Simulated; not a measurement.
# MgBr2: a single-point run

The task is a single-point run on MgBr2. The structure is shown as the input types it.

The COD entry's cell or inner coordinates are ideal or old and differ from later refinements, so a difference from it is no clean test against experiment.

Program: an electronic-structure code. Level of theory: density functional or hybrid calculation with the settings of its input, plane waves (as first typed). These are calculated values, not measurements.

3 further runs of the same task are left out: 3 that didn't finish.

### 1 Starting point

The structure is trigonal, space group P-3m1 (No. 164). Conventional cell: a = 3.827 Å, b = 3.827 Å, c = 6.270 Å, α = 90.00°, β = 90.00°, γ = 120.00°. Mg (site symmetry -3m) has 6 Br at 2.67 Å as nearest neighbours. Around Br (site symmetry 3m) lie 3 Mg at 2.67 Å.

Coordinates:

```cif
data_structure
_symmetry_space_group_name_H-M 'P-3m1'
_symmetry_Int_Tables_number 164
_cell_length_a 3.8272
_cell_length_b 3.8272
_cell_length_c 6.2705
_cell_angle_alpha 90.000
_cell_angle_beta 90.000
_cell_angle_gamma 120.000
_cell_volume 79.54
loop_
_atom_site_label
_atom_site_type_symbol
_atom_site_symmetry_multiplicity
_atom_site_Wyckoff_symbol
_atom_site_fract_x
_atom_site_fract_y
_atom_site_fract_z
_atom_site_occupancy
Mg1 Mg 1 a 0.00000 0.00000 0.00000 1
Br1 Br 2 d 0.33333 0.66667 0.23920 1
```

### 2 The calculation

input.yaml reads:

```yaml
crystal:
  lattice:
    - [3.8272282028, 0.0, 0.0]
    - [-1.9136141014, 3.3144768497, 0.0]
    - [0.0, 0.0, 6.2704687886]
  atoms:
    - { symbol: Mg, position: [0.0, 0.0, 0.0] }
    - { symbol: Br, position: [0.3333333333, 0.6666666667, 0.2391986164] }
    - { symbol: Br, position: [0.6666666667, 0.3333333333, 0.7608013836] }
kpoints:
  mp_grid: { grid: [6, 6, 4] }
hamiltonian:
  xc: pbesol
scf:
  occupations: { method: fixed }
  n_extra_bands: 4
  mixing: { beta: 0.005 }
  max_iter: 53
output:
  forces: true
  stress: true
  eigenvalues: true
```

Command:

```console
> dft run input.yaml --threads 4 --pin off --max-ram 3686MiB --backend cpu --events-out ev --progress --plain --runs-dir out
```

Q: Will this input give a usable result? If not, why, and what should change?

This run ends as converged. Convergence says nothing about whether the input makes sense.

The suspect setting: scf.mixing.beta is 0.005. The risk: mixing too weak. Here it converged all the same; such a setting changes the road, not the converged state.

To check: delete scf.mixing.beta (the default then holds).

Time and hardware: of two timed runs behind this (inputs of 3 atoms), the shorter took 1.1 s of wall time and the longer 1.2 s, on 4 threads (processor not recorded). For example: PBEsol single point, 1.1 s. The program was a development build.
